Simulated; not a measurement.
**MgTi₂O₅ — ¹⁷O NMR of the central transition**

Cell: a Materials Project structure (computed, not necessarily an observed phase).

```cif
data_MgTi2O5
_symmetry_space_group_name_H-M 'Cmc2_1'
_symmetry_Int_Tables_number 36
_cell_length_a 3.7758
_cell_length_b 9.9678
_cell_length_c 9.9486
_cell_angle_alpha 90.000
_cell_angle_beta 90.000
_cell_angle_gamma 90.000
loop_
_atom_site_label
_atom_site_type_symbol
_atom_site_symmetry_multiplicity
_atom_site_Wyckoff_symbol
_atom_site_fract_x
_atom_site_fract_y
_atom_site_fract_z
Mg Mg 4 a 0.5000 0.6422 0.0636
Ti3 Ti 4 a 0.5000 0.3649 0.9416
Ti5 Ti 4 a 0.5000 0.6858 0.7454
O7 O 4 a 0.5000 0.2458 0.7613
O9 O 4 a 0.5000 0.7945 0.5777
O10 O 4 a 0.5000 0.1826 0.4184
O13 O 4 a 0.5000 0.5497 0.6155
O14 O 4 a 0.5000 0.4586 0.3765
```

One atom of each set is listed; the run and its k-mesh use a cell of 16 atoms with edges of 5.33, 5.33, 9.95 Å.

Method: Kohn–Sham DFT, r2SCAN, plane waves and PAW, scalar-relativistic, 500 eV cutoff, Γ-centred 6×6×3 k-points, Fermi–Dirac smearing 0.02 eV.

¹⁷O has I = 5/2 and Q = -25.58 mb (Pyykkö 2018); at 18.8 T its Larmor frequency is ν₀ = 108.6 MHz. Only the quadrupole interaction is simulated: positions count from each site's isotropic chemical shift, and J coupling is left out, as are shift anisotropy and dipolar coupling, which fast spinning averages.

**Question.** What does the ¹⁷O spectrum (fast magic-angle spinning) show for each site?

**Answer.** 

| site | first shell | C_Q (MHz) | η | P_Q (MHz) | δ_QIS (ppm) | breadth (kHz) |
| --- | --- | --- | --- | --- | --- | --- |
| O7 | 3 Ti at 1.99–2.15 Å, 1 Mg at 2.26 Å | -1.63 | 0.48 | 1.69 | -1.45 | 0.366 |
| O9 | 2 Ti at 1.99–2.09 Å, 2 Mg at 2.00 Å | 1.36 | 0.45 | 1.41 | -1.01 | 0.254 |
| O10 | 3 Ti at 1.96–2.16 Å, 1 Mg at 2.27 Å | -1.60 | 0.56 | 1.68 | -1.44 | 0.363 |
| O13 | 2 Ti at 1.87–1.93 Å, 1 Mg at 1.98 Å | 1.23 | 0.23 | 1.24 | -0.777 | 0.191 |
| O14 | 2 Ti at 1.87–1.94 Å, 1 Mg at 2.11 Å | 1.31 | 0.91 | 1.47 | -1.11 | 0.268 |

δ_QIS = −(ν_Q²/30ν₀²)[I(I+1) − 3/4](1 + η²/3) × 10⁶ ppm with ν_Q = 3|C_Q|/[2I(2I−1)]; it falls as 1/B₀² in ppm, and the breadth as 1/B₀ in kHz.

At this cell the r2SCAN pressure is -6 GPa, so with r2SCAN the cell would shrink if it were relaxed. The entry's cell may itself be off.

Run time: the run behind this (16 atoms in its input) took 2.1 min on one thread of Arm Neoverse V1. Launch command: `dft run input.yaml --threads 1 --pin off --max-ram 2560MiB --backend cpu --events-out ev --progress --plain --runs-dir out`. The host was shared with other jobs. The program was a development build.
